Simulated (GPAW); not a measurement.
A run of GPAW 26.7.0:

Contents of run.py:

```python
from ase import Atoms
from ase.eos import EquationOfState
from ase.io import Trajectory
from ase.units import GPa
from gpaw import GPAW, PW

atoms = Atoms(['Hf', 'Hf', 'Cu', 'Cu', 'Si', 'Si', 'Si', 'Si'],
              cell=[[3.66137595, 0.0, 0.0],
                    [0.0, 3.66137595, 0.0],
                    [0.0, 0.0, 8.96352592]],
              scaled_positions=[[0.5, 0.0, 0.73414502],
                                [0.0, 0.5, 0.26585498],
                                [0.5, 0.5, 0.0],
                                [0.0, 0.0, 0.0],
                                [0.0, 0.5, 0.82982021],
                                [0.5, 0.0, 0.17017979],
                                [0.0, 0.0, 0.5],
                                [0.5, 0.5, 0.5]],
              pbc=True)

traj = Trajectory('eos.traj', 'w')
volumes, energies = [], []
for x in [0.94, 0.96, 0.98, 1.0, 1.02, 1.04, 1.06]:
    a = atoms.copy()
    a.set_cell(atoms.cell * x**(1 / 3), scale_atoms=True)
    calc = GPAW(mode=PW(600),
                xc='LDA',
                kpts={'size': (5, 5, 2), 'gamma': True},
                occupations={'name': 'fermi-dirac', 'width': 0.05},
                nbands=57,
                convergence={'density': 1e-05, 'energy': 1e-05},
                maxiter=150,
                txt=f'eos-{x:.2f}.txt')
    a.calc = calc
    energies.append(a.get_potential_energy(force_consistent=True))
    volumes.append(a.get_volume())
    p = -a.get_stress()[:3].mean() / GPa
    calc.write(f'eos-{x:.2f}.gpw')
    traj.write(a)
    print(f'{x:.2f} {volumes[-1]:10.4f} A^3 {energies[-1]:14.6f} eV {p:9.3f} GPa', flush=True)

v0, e0, B = EquationOfState(volumes, energies, eos='birchmurnaghan').fit()
print(f'V0 = {v0:.4f} A^3, E0 = {e0:.6f} eV, B0 = {B / GPa:.2f} GPa')
```

Potentials or basis: the program's PAW data sets (release 1.2.1) made for this functional, pw.

Launch:

```bash
$ OMP_NUM_THREADS=1 python run.py
```

Hardware: 1 thread of Arm Neoverse V2 (shared host).

**Question.** Estimate the wall time of this run.

**Answer.** It took 7.3 min on 1 thread of Arm Neoverse V2, with other jobs on the host, peak memory 0.44 GiB. Counts: scf iterations 92, plane waves 3784, bands 57, k points 12.
